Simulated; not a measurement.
# ThRu2 (Fd-3m): reference runs, part 2 of 2

### 7 Single point, PBE, 19.04 Å³/atom (volume scaled by 1.02)

File input.yaml:

```yaml
crystal:
  lattice:
    - [0.0, 3.8513384868, 3.8513384868]
    - [3.8513384868, 0.0, 3.8513384868]
    - [3.8513384868, 3.8513384868, 0.0]
  atoms:
    - { symbol: Th, position: [0.75, 0.75, 0.75] }
    - { symbol: Th, position: [0.5, 0.5, 0.5] }
    - { symbol: Ru, position: [0.125, 0.625, 0.125] }
    - { symbol: Ru, position: [0.125, 0.125, 0.625] }
    - { symbol: Ru, position: [0.625, 0.125, 0.125] }
    - { symbol: Ru, position: [0.125, 0.125, 0.125] }
hamiltonian:
  xc: pbe
  pseudopotentials: { kind: paw }
kpoints:
  mp_grid: { grid: [6, 6, 6] }
scf:
  occupations: { method: fermi_dirac, width: 0.05 }
output:
  forces: true
  stress: true
  eigenvalues: true
```

Potentials or basis: built-in PAW.

Command:

```console
$ dft run input.yaml --threads 2 --pin off --max-ram 5120MiB --backend cpu --events-out ev --progress --plain --runs-dir out
```

Log:

```text
Warning: RAYON_NUM_THREADS=2 ignored (pool sized by the plan → 2); use --threads N
Engine: dft, aarch64-unknown-linux-gnu
Pseudopotentials: kind: paw
Pseudopotential: Th, paw, valence charge 12, recommended cutoff 420 eV (normal), Th.paw
Pseudopotential: Ru, paw, valence charge 16, recommended cutoff 420 eV (normal), Ru.paw
Functional definition: PBE
  parameter kappa = 0.804
  parameter beta = 0.06672455060314922
  exchange = pbe_x(kappa = kappa, mu = beta*pi^2/3)
  correlation = pbe_c(beta = beta)
Crystal: 6 atoms, lattice volume = 114.252 Å³
Basis set: ecut = 420 eV, 2229 PW (Γ), exchange–correlation on 80×80×80 points (8 copies of the dense FFT grid, shifted against one another)
Bands: 53, of which v1, the nominal top of the filled ones, is band 44 counted from 1 (43 counted from 0)
Symmetry: 48 space group operations
Space group: Fd-3m (ITA 227), of the structure as read, at distance tolerance 4.9e-5 Å
k-points: 16 of 216
Non-local potential: Th, projectors of the file, l = 0: 3, l = 1: 2, l = 2: 2, l = 3: 3
Non-local potential: Ru, projectors of the file, l = 0: 3, l = 1: 2, l = 2: 2, l = 3: 1
PAW form: soft (Blöchl's): semilocal exchange-correlation on the pseudo side does not see the compensation charge
PAW one-centre angular grid: Th, 590 points (default); XC on 64 Gauss nodes
PAW one-centre angular grid: Ru, 590 points (default); XC on 64 Gauss nodes
Initial density: superposition of atomic densities (neutral atoms: chi_scale 0, normalization atom), corrected by the library's trained network
Initial wavefunctions: pseudopotential atomic-orbital guess
Functional: x = pbe(κ = 0.804, μ = 0.2195149727645171), c = pbe(β = 0.06672455060314922)
SCF iter   1: F=—  HF=-49983.865191 eV  |F-HF|=—  |Δ(HF+E_count)|=         —  Δρ=3.76e-3  dr2=2.17e-2  ethr=1.77e-3  ⟨swp⟩=6.3  Hψ=3068  notcnv=0  defer=1
preconditioner: auto → Kerker (q_TF=auto, 2.612 Å⁻¹)  [metal: Δε(μ)=0.023 eV  Ē_g=7.104 eV  σ=0.050 eV  W_gap=0.11  n_scr=26 (ndim 8)  ℏωp=25.1 eV  f_vac=0.000  D(μ)=7.73/eV (n_scr^D=64)]
SCF iter   2: F=—  HF=-49983.868075 eV  |F-HF|=—  |Δ(HF+E_count)|=   2.88e-3  Δρ=1.13e-3  dr2=5.82e-4  ethr=2.46e-5  ⟨swp⟩=2.2  Hψ=1345  notcnv=0  defer=2
SCF iter   3: F=—  HF=-49983.868443 eV  |F-HF|=—  |Δ(HF+E_count)|=   3.68e-4  Δρ=5.46e-4  dr2=1.53e-4  ethr=6.61e-7  ⟨swp⟩=2.2  Hψ=1435  notcnv=0  defer=2
SCF iter   4: F=—  HF=-49983.868541 eV  |F-HF|=—  |Δ(HF+E_count)|=   9.73e-5  Δρ=6.26e-5  dr2=2.80e-6  ethr=1.73e-7  ⟨swp⟩=2.0  Hψ=1523  notcnv=0  defer=2
SCF iter   5: F=—  HF=-49983.868535 eV  |F-HF|=—  |Δ(HF+E_count)|=   5.53e-6  Δρ=1.18e-5  dr2=8.61e-8  ethr=3.18e-9  ⟨swp⟩=2.5  Hψ=1403  notcnv=0  defer=2
SCF iter   6: F=-49983.868535 eV  HF=-49983.868535 eV  |F-HF|=7.74e-9  |Δ(HF+E_count)|=   4.60e-8  Δρ=2.96e-6  dr2=1.44e-8  ethr=9.78e-11  ⟨swp⟩=7.3  Hψ=3471  notcnv=0
SCF 1 converged in 6 iterations: F = -49983.868535 eV  dr2 = 1.44e-8
SCF converged after 6 iterations
Free energy (F): -49983.868535 eV
Harris-Foulkes:  -49983.868535 eV  (|F-HF|=7.74e-9)
Internal energy: -49983.805411 eV  (E = F + TS)
E sigma→0 (E₀):  -49983.836973 eV
Entropy (-TS):   -0.063124 eV (-10.521 meV/atom)
Fermi energy:    19.790435 eV
--- Per-component energies (eV) ---
  E_band       = -307.024296
  E_kinetic    = 2514.401469
  E_local      = -7388.984112  (includes V_loc(G=0)·N_el)
  E_nonlocal   = 1695.958918
  E_hartree    = 2584.402485
  E_xc         = -1540.008808
  E_vxc        = -1312.216709  (∫ρ·V_xc dr)
  E_paw        = -37943.947604  (= ΣΔE_a)
  E_vpaw       = -984.980318  (= ΣTr[D̂ρ^β])
  E_aug_tail   = -0.000705  (compensation charges beyond the density's cutoff)
  E_ewald      = -9905.627054
  E_smearing   = -0.063124  (= −TS)
  E_closure    = -0.000000  (closes the sum)
  Σ components = -49983.868535   (vs F -49983.868535, Δ=0.00e0)
--- Forces (eV/Å), atoms counted from 1 ---
  atom   1  Th    -0.00000000    -0.00000000     0.00000000
  atom   2  Th    -0.00000000     0.00000000    -0.00000000
  atom   3  Ru     0.00000000    -0.00000000     0.00000000
  atom   4  Ru     0.00000000    -0.00000000     0.00000000
  atom   5  Ru     0.00000000    -0.00000000     0.00000000
  atom   6  Ru     0.00000000    -0.00000000    -0.00000000
  max |Σ_I F_I| component: 1.85e-17 eV/Å
--- Stress (GPa, compression-positive) ---
       -2.277181      -0.000000      -0.000000
       -0.000000      -2.277181      -0.000000
        0.000000       0.000000      -2.277181
  P = ⅓ Tr σ = -2.2772 GPa (-22.772 kbar)
--- Band table (eV; the first three rows and the last of 16) ---
  k-point 0: bands = ["-52.5572", "-52.4585", "-52.4585", "-52.4585", "-23.1005", "-22.6870", "-22.6870", "-22.6870", "-22.5462", "-22.5462", "-22.2786", "-22.2786", "-22.2786", "-22.2684", "-22.2684", "-22.2684", "-19.3252", "-18.9824", "2.0692", "2.0692", "2.0692", "3.2059", "3.2059", "3.2059", "13.3885", "14.8253", "15.3210", "15.3210", "15.3210", "16.5644", "16.5644", "17.4378", "17.4378", "17.4378", "18.5183", "18.5183", "19.1722", "19.1722", "19.1722", "19.4469", "19.4469", "19.4469", "19.5538", "19.5538", "20.7268", "20.7268", "20.7268", "21.2244", "21.5792", "21.6809", "21.6809", "21.6809", "21.9520"]
  k-point 1: bands = ["-52.5524", "-52.4634", "-52.4585", "-52.4585", "-23.0690", "-22.6809", "-22.6729", "-22.6729", "-22.5383", "-22.5383", "-22.3111", "-22.2994", "-22.2994", "-22.2785", "-22.2706", "-22.2706", "-19.3055", "-19.0000", "2.0482", "2.0482", "2.0869", "3.1689", "3.2386", "3.2386", "13.7376", "15.0361", "15.4445", "15.4445", "15.5312", "16.6379", "16.6379", "17.0583", "17.1310", "17.1310", "18.6030", "18.6030", "18.9229", "19.1702", "19.1702", "19.3320", "19.4161", "19.4161", "19.7163", "19.7163", "19.9386", "20.3217", "20.3217", "20.5917", "21.5522", "21.5522", "21.6897", "21.8757", "21.9567"]
  k-point 2: bands = ["-52.5406", "-52.4754", "-52.4585", "-52.4585", "-22.9987", "-22.6528", "-22.6460", "-22.6460", "-22.5059", "-22.5059", "-22.4196", "-22.3604", "-22.3604", "-22.2785", "-22.2710", "-22.2710", "-19.2588", "-19.0423", "2.0102", "2.0102", "2.0603", "3.1816", "3.2994", "3.2994", "14.4842", "15.3988", "15.7000", "15.7000", "16.0663", "16.5111", "16.8113", "16.8113", "16.9742", "16.9742", "18.1585", "18.3577", "18.3577", "18.5888", "18.5888", "18.6952", "19.1391", "19.3737", "19.3737", "19.7761", "19.7761", "20.2859", "20.3566", "20.3566", "21.6679", "21.6679", "21.6983", "21.9488", "22.2567"]
  k-point 15: bands = ["-52.5081", "-52.5081", "-52.4585", "-52.4585", "-22.8017", "-22.8017", "-22.5610", "-22.5610", "-22.4827", "-22.4827", "-22.4539", "-22.4539", "-22.3671", "-22.3671", "-22.2996", "-22.2996", "-19.1481", "-19.1481", "1.8357", "1.8357", "2.6268", "2.6268", "3.4977", "3.4977", "15.6221", "15.6221", "16.1534", "16.1534", "16.4986", "16.4986", "16.7400", "16.7400", "17.2914", "17.2914", "17.4782", "17.4782", "17.6969", "17.6969", "18.0952", "18.0952", "18.9821", "18.9821", "19.2026", "19.2026", "19.9985", "19.9985", "20.8251", "20.8251", "21.5125", "21.5125", "21.8886", "21.8886", "22.0933"]
```

It took 3.3 s on 2 threads of Arm Neoverse V1, shared host; peak memory 0.45 GiB.

What came out:

* Free energy: -49983.8685 eV
* Pressure: -2.3 GPa
* Band gap on the k mesh: none (metal or under the smearing width)

Caveat: spin-orbit coupling is left out, which moves the levels of the heavy elements.

### 8 Single point, PBE, 19.42 Å³/atom (volume scaled by 1.04)

input.yaml, as its differences from that of step 7:

```diff
@@ -2,5 +2,5 @@
   lattice:
-    - [0.0, 3.8513384868, 3.8513384868]
-    - [3.8513384868, 0.0, 3.8513384868]
-    - [3.8513384868, 3.8513384868, 0.0]
+    - [0.0, 3.876347879, 3.876347879]
+    - [3.876347879, 0.0, 3.876347879]
+    - [3.876347879, 3.876347879, 0.0]
   atoms:
```

Command:

```console
$ dft run input.yaml --threads 2 --pin off --max-ram 5120MiB --backend cpu --events-out ev --progress --plain --runs-dir out
```

Wall time 3.2 s (2 threads of Arm Neoverse V1, shared host); peak memory 0.45 GiB.

It converged, with:

| Item | Value |
| --- | --- |
| Free energy | -49983.8152 eV |
| Pressure | -5.3 GPa |
| Band gap on the k mesh | none (metal or under the smearing width) |

Caveat: spin-orbit coupling is left out, which moves the levels of the heavy elements.

### 9 Single point, PBE, 19.79 Å³/atom (volume scaled by 1.06)

input.yaml, as its differences from that of step 8:

```diff
@@ -2,5 +2,5 @@
   lattice:
-    - [0.0, 3.876347879, 3.876347879]
-    - [3.876347879, 0.0, 3.876347879]
-    - [3.876347879, 3.876347879, 0.0]
+    - [0.0, 3.9010386586, 3.9010386586]
+    - [3.9010386586, 0.0, 3.9010386586]
+    - [3.9010386586, 3.9010386586, 0.0]
   atoms:
```

Potentials or basis: built-in PAW.

Command:

```console
$ dft run input.yaml --threads 2 --pin off --max-ram 5120MiB --backend cpu --events-out ev --progress --plain --runs-dir out
```

It took 3.4 s on 2 threads of Arm Neoverse V1, shared host; peak memory 0.45 GiB.

Results (log left out):

| Item | Value |
| --- | --- |
| Free energy | -49983.7219 eV |
| Pressure | -8.0 GPa |
| Band gap on the k mesh | none (metal or under the smearing width) |

Caveat: spin-orbit coupling is left out, which moves the levels of the heavy elements.

### 10 Equation of state, PBE

Potentials or basis: built-in PAW.

This step only gathers the single runs of the series.

What came out:

```yaml
Equilibrium_volume: 18.78 Å³/atom
Bulk_modulus: 172 GPa
Pressure_derivative_of_the_bulk_modulus: 4.3
```

Energy against volume, from the lowest point:
| volume (Å³/atom) | energy (meV/atom) |
| --- | --- |
| 17.922 | 22.72 |
| 18.295 | 6.78 |
| 18.669 | 0.00 |
| 19.042 | 1.46 |
| 19.415 | 10.35 |
| 19.789 | 25.90 |

Caveat: spin-orbit coupling is left out, which moves the levels of the heavy elements. PBE usually gives volumes a little too large and moduli too small.

### 11 Summary

```csv
task,cell,gap on the mesh (eV),pressure (GPa)
single point,as given,none,1.1
single point,"atoms moved at random, drawn with an rms of 0.05 Å",none,1.7
equation of state,as given,-,-
```

Alike in all rows: level PBE; potentials or basis built-in PAW; no spin polarisation; k mesh 6 × 6 × 6; cutoff (eV) 420; smearing fermi-dirac 0.05 eV.

Caveats: spin-orbit coupling is left out, which moves the levels of the heavy elements.

Absolute energies hang on the potentials; compare differences alone.
